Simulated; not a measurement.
**Nb3Si: the effect of functional**

Crystal: Nb3Si.

```xyz
4
Lattice="4.2755 0.0000 0.0000 0.0000 4.2755 0.0000 0.0000 0.0000 4.2755" Properties=species:S:1:pos:R:3 pbc="T T T"
Nb    2.1378    2.1378    0.0000
Nb    2.1378    0.0000    2.1378
Nb    0.0000    2.1378    2.1378
Si    0.0000    0.0000    0.0000
```

The cell isn't the ideal one: volume scaled by 1.04.

Alike in all runs:

- Program: an electronic-structure code
- Task: single point
- Potentials or basis: built-in PAW
- Cutoff: 420 eV (not typed: the program's choice for these potentials)
- k mesh: 6 × 6 × 6
- Occupations: fermi-dirac, width 0.05 eV
- Spin: no spin polarisation

```tsv
functional	pressure (GPa)
LDA	?
PBE	-19.3
PBEsol	-23.6
```

Question: What does the run with functional LDA give?

Answer: Pressure -26.3 GPa.

Caveats: the PAW data sets come from PBE, with cores solved anew for the run's functional, which leaves a small shift of forces and pressure (some runs).

Timing: 3 timed runs behind this (inputs of 4 atoms) needed 1.6 to 2.4 s of wall time each, on one thread of Intel Xeon at 2.3 GHz. The hosts were shared, so the times are rough. The program was a development build.
